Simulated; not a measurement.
# Gd (Im-3m): relaxation of cell and atoms with PBE

Aim: the relaxation of cell and atoms of Gd with PBE.

Everything below comes from runs of the program. Logs are shortened: lines on timing, memory, paths and dates and some standing lists are left out, and cuts for length are marked.

**1. The crystal as given**

Symmetry: Im-3m, No. 229, cubic system. The conventional cell has a = 4.050 Å, b = 4.050 Å, c = 4.050 Å, α = 90.00°, β = 90.00°, γ = 90.00°. Around Gd (site symmetry m-3m) lie 8 Gd at 3.51 Å.

This isn't the form of Gd at room conditions, which is hcp.

**2. Relaxation of cell and atoms, PBE, collinear spin, ferromagnetic start, target pressure 30 GPa, at which the enthalpy is minimised**

input.yaml reads:

```yaml
crystal:
  lattice:
    - [-2.025, 2.025, 2.025]
    - [2.025, -2.025, 2.025]
    - [2.025, 2.025, -2.025]
  atoms:
    - { symbol: Gd, position: [0.0, 0.0, 0.0], spin: 7.0 }
hamiltonian:
  xc: pbe
  pseudopotentials: { kind: paw }
magnetization:
  spin_polarized: true
kpoints:
  mp_grid: { grid: [7, 7, 7] }
scf:
  occupations: { method: fermi_dirac, width: 0.05 }
output:
  forces: true
  stress: true
  eigenvalues: true
  write_density: true
  write_potential: true
  elf: true
  volumetric_format: npy
relax:
  f_tol: 0.01
  max_steps: 40
  cell: { stress_tol: 0.05, p_target: 30.0 }
```

Potentials or basis: built-in PAW.

Started as:

```
dft run input.yaml --threads 2 --pin off --max-ram 5632MiB --backend cpu --events-out ev --progress --plain --runs-dir out
```

The log of the run:

```text
Warning: RAYON_NUM_THREADS=2 ignored (pool sized by the plan → 2); use --threads N
Engine: dft, aarch64-unknown-linux-gnu
Pseudopotentials: kind: paw
Pseudopotential: Gd, paw, valence charge 18, recommended cutoff 420 eV (normal), Gd.paw
Functional definition: PBE
  parameter kappa = 0.804
  parameter beta = 0.06672455060314922
  exchange = pbe_x(kappa = kappa, mu = beta*pi^2/3)
  correlation = pbe_c(beta = beta)
Crystal: 1 atoms, lattice volume = 33.215 Å³
Basis set: ecut = 420 eV, 627 PW (Γ), exchange–correlation on 48×48×48 points (8 copies of the dense FFT grid, shifted against one another)
Bands: 17, of which v1, the nominal top of the filled ones, is band 9 counted from 1 (8 counted from 0)
Symmetry: 48 space group operations
Space group: Im-3m (ITA 229), of the structure as read, at distance tolerance 3.2e-5 Å
Magnetic group: BNS 229.140 (UNI 1642), of the structure as read, at distance tolerance 3.2e-5 Å
k-points: 20 of 343
Non-local potential: Gd, projectors of the file, l = 0: 3, l = 1: 2, l = 2: 2, l = 3: 3
PAW form: soft (Blöchl's): semilocal exchange-correlation on the pseudo side does not see the compensation charge
PAW one-centre angular grid: Gd, 590 points (default); XC on 64 Gauss nodes
Initial density: superposition of atomic densities (chi_scale 0.1, normalization cell)
Starting moments: Σ|m| = 7 μB on 1 of 1 site
Initial wavefunctions: pseudopotential atomic-orbital guess
Functional: x = pbe(κ = 0.804, μ = 0.2195149727645171), c = pbe(β = 0.06672455060314922)
iter 1 solved again at ethr=9.75e-4 eV; its pass at ethr=3.10e-3 eV (dr2=1.75e-1 eV) is discarded
SCF iter   1: F=—  HF=-9331.923340 eV  |F-HF|=—  |Δ(HF+E_count)|=         —  Δρ=2.79e-2 (↑8.21e-3 ↓2.79e-2)  dr2=1.73e-1  dr2_m=9.01e-2  M=7.176 μB ∫|m|=7.176 μB  β_m=0.30  ethr=9.75e-4  ⟨swp⟩=1.0  Hψ=3902  notcnv=0
Mixer restart at iter 1: flushing history
preconditioner: auto → Kerker (q_TF=auto, 2.463 Å⁻¹)  [metal: Δε(μ)=0.015 eV  Ē_g=12.282 eV  σ=0.050 eV  W_gap=0.07  n_scr=12 (ndim 8)  ℏωp=25.8 eV  f_vac=0.000  D(μ)=4.58/eV (n_scr^D=78)]
spin=Collinear: Kerker preconditioning applied to the charge; magnetization (m = ρ↑ − ρ↓) channel mixes plain (no charge-response kernel on spin).
SCF iter   2: F=—  HF=-9331.975987 eV  |F-HF|=—  |Δ(HF+E_count)|=   5.26e-2  Δρ=2.36e-2 (↑6.92e-3 ↓2.36e-2)  dr2=1.31e-1  dr2_m=6.41e-2  M=7.225 μB ∫|m|=7.225 μB  β_m=0.40  ethr=9.62e-4  ⟨swp⟩=1.5  Hψ=759  notcnv=0  defer=1
SCF iter   3: F=—  HF=-9332.094059 eV  |F-HF|=—  |Δ(HF+E_count)|=   1.18e-1  Δρ=1.08e-2 (↑2.97e-3 ↓1.08e-2)  dr2=3.46e-2  dr2_m=1.22e-2  M=7.426 μB ∫|m|=7.426 μB  β_m=0.66  ethr=7.26e-4  ⟨swp⟩=3.1  Hψ=1532  notcnv=0  defer=2
SCF iter   4: F=—  HF=-9332.133789 eV  |F-HF|=—  |Δ(HF+E_count)|=   3.97e-2  Δρ=1.80e-3 (↑1.52e-3 ↓1.80e-3)  dr2=1.13e-3  dr2_m=3.46e-4  M=7.577 μB ∫|m|=7.577 μB  β_m=0.70  ethr=1.92e-4  ⟨swp⟩=3.0  Hψ=1693  notcnv=0  defer=2
SCF iter   5: F=—  HF=-9332.135462 eV  |F-HF|=—  |Δ(HF+E_count)|=   1.67e-3  Δρ=7.45e-4 (↑5.52e-4 ↓7.45e-4)  dr2=3.90e-4  dr2_m=4.88e-5  M=7.606 μB ∫|m|=7.606 μB  β_m=0.70  ethr=6.26e-6  ⟨swp⟩=2.0  Hψ=1331  notcnv=0  defer=1
SCF iter   6: F=—  HF=-9332.135694 eV  |F-HF|=—  |Δ(HF+E_count)|=   2.32e-4  Δρ=2.83e-4 (↑2.83e-4 ↓1.69e-4)  dr2=2.42e-5  dr2_m=6.61e-6  M=7.616 μB ∫|m|=7.616 μB  β_m=0.85  ethr=2.16e-6  ⟨swp⟩=2.0  Hψ=1208  notcnv=0  defer=1
[... 98 lines left out ...]
relax step   7: F+E_penalty+E_count = -9331.36321940 eV  Δ(F+E_penalty+E_count) = +1.438e-3 eV  max|allowed force component| = 0.000e0 eV/Å  Δτ_max = 0.0000 Å  P = +29.963 GPa  Ω = 21.480 Å³  stress off target by 3.69e-2 GPa  SCF on the basis re-selected at this cell (its energy is not comparable with the rows above)  (8 SCF iters)
basis re-selected at this cell: Δ(F+E_penalty+E_count) = +1.438e-3 eV, ΔP = -0.035 GPa vs the last step (what re-selecting the basis moved, of the pressure what is left beyond the Pulay correction that the steps carried, after the strain that the cell walked since its last selection, with what the two solves' SCF thresholds leave and, on support functions, any second-order correction that the steps lacked; it is no measure of the basis error at this ecutwfc). This SCF's stress stands 3.69e-2 GPa from its target on what of the cell is left free (relax.cell.stress_tol is 5.00e-2 GPa) and its largest allowed force component is 0.00e0 eV/Å (relax.f_tol is 1.00e-2 eV/Å): within both
SCF converged after 8 iterations
Magnetization: 7.4774 μB (12.7387 up, 5.2613 down)
Absolute magnetization: 7.4774 μB (∫|ρ↑−ρ↓|, with the PAW one-centre terms)
Spin contamination: 0.0226 ħ² per cell (⟨S²⟩ above its minimum at these occupations)
Per-site moments (μB) at R_I (Å): [(7.203930405735532, 1.2511477016365058)]
Free energy (F): -9331.363219 eV
Harris-Foulkes:  -9331.363219 eV  (|F-HF|=5.46e-12)
Internal energy: -9331.353405 eV  (E = F + TS)
E sigma→0 (E₀):  -9331.358312 eV
Entropy (-TS):   -0.009814 eV (-9.814 meV/atom)
Fermi energy:    19.722534 eV
--- Per-component energies (eV) ---
  E_band       = 109.954322
  E_kinetic    = 414.297859
  E_local      = -1616.685345  (includes V_loc(G=0)·N_el)
  E_nonlocal   = 288.182251
  E_hartree    = 693.070506
  E_xc         = -237.487544
  E_vxc        = -258.744359  (∫ρ·V_xc dr)
  E_paw        = -6448.786296  (= ΣΔE_a)
  E_vpaw       = -103.237088  (= ΣTr[D̂ρ^β])
  E_aug_tail   = 0.000000  (compensation charges beyond the density's cutoff)
  E_ewald      = -2423.944837
  E_smearing   = -0.009814  (= −TS)
  E_closure    = 0.000000  (closes the sum)
  Σ components = -9331.363219   (vs F -9331.363219, Δ=0.00e0)
--- Forces (eV/Å), atoms counted from 1 ---
  atom   1  Gd     0.00000000     0.00000000    -0.00000000
  max |Σ_I F_I| component: 2.88e-32 eV/Å
--- Stress (GPa, compression-positive) ---
       29.963143      -0.000000      -0.000000
        0.000000      29.963143      -0.000000
       -0.000000       0.000000      29.963143
  P = ⅓ Tr σ = 29.9631 GPa (299.631 kbar)
--- Band table (eV; the first three rows and the last of 40) ---
  k-point 0 ↑: bands = ["-25.1810", "-1.3807", "-1.3807", "-1.3807", "14.4337", "15.3860", "15.3860", "15.3860", "15.7874", "15.7874", "15.7874", "15.8905", "21.1998", "21.1998", "21.1998", "24.5934", "24.5934"]
  k-point 1 ↑: bands = ["-25.1097", "-1.9177", "-1.5334", "-1.3889", "15.3425", "15.4039", "15.4303", "15.4365", "15.7354", "15.7421", "15.7672", "15.8383", "20.6055", "20.9977", "22.2743", "23.8952", "24.6296"]
  k-point 2 ↑: bands = ["-24.9453", "-2.9889", "-1.8596", "-1.4082", "15.4281", "15.4674", "15.5521", "15.6145", "15.6231", "15.7479", "15.8263", "16.7470", "19.5050", "20.9283", "24.3194", "24.9932", "25.1082"]
  k-point 19 ↓: bands = ["-21.3421", "-0.7650", "-0.6378", "-0.6378", "17.0999", "17.4139", "20.5001", "20.7158", "20.7158", "20.7191", "21.1123", "21.1123", "21.1690", "27.7971", "27.7971", "29.2853", "30.2181"]
--- Relaxed structure (6 steps of the walk, 6 accepted, 1 SCFs on fresh bases) ---
  F+E_penalty+E_count = -9331.36321940 eV   max|allowed force component| = 0.000e0 eV/Å   (the final SCF, on the basis selected at the relaxed cell)
  cell:  # Å, volume = 21.4799 Å³
    - [-1.7511526359656198, 1.7511526359656198, 1.7511526359656198]
    - [1.7511526359656198, -1.7511526359656198, 1.7511526359656198]
    - [1.7511526359656198, 1.7511526359656198, -1.7511526359656198]
  atoms:
    - { symbol: Gd, position: [0.0, 0.0, 0.0] }
```

It took 7.9 s on 2 threads of Arm Neoverse V1, shared host; peak memory 0.29 GiB.

What came out:

```yaml
Free_energy: -9331.3632 eV
Relaxed_volume: 21.48 Å³/atom
Relaxed_cell: a = 3.033 Å, b = 3.033 Å, c = 3.033 Å, α = 109.47°, β = 109.47°, γ = 109.47°
Space_group_after_relaxing_to_0.05_Å: Im-3m (No. 229)
Energy_change_on_relaxing_the_enthalpy_is_what_falls: +772.5 meV/atom
Ionic_steps: 7
Pressure_after_relaxing: 30.0 GPa
Band_gap_on_the_k_mesh: none (metal or under the smearing width)
Net_moment: 7.48 μB per cell
Absolute_moment: 7.48 μB per cell
Site_moments: Gd +7.20 μB
```

Step by step:
```tsv
step	energy change (eV)	largest force (eV/Å)	volume (Å³)
1	0.0000	0.0000	33.22
2	0.0748	0.0000	28.59
3	0.3554	0.0000	24.42
4	0.9486	0.0000	20.61
5	0.7579	0.0000	21.55
6	0.7711	0.0000	21.48
7	0.7725	0.0000	21.48
```

Final structure:
```yaml
crystal:
  lattice:
    - [-1.75115, 1.75115, 1.75115]
    - [1.75115, -1.75115, 1.75115]
    - [1.75115, 1.75115, -1.75115]
  atoms:
    - { symbol: Gd, position: [0.00000, 0.00000, 0.00000] }
```

Caveat: the volume moved by over 15 %; the plane-wave basis is chosen anew once the cell has moved, so the energies of steps on either side of that aren't comparable; spin-orbit coupling is left out, which moves the levels of the heavy elements. The state reached can hang on the start; a lower one may exist.
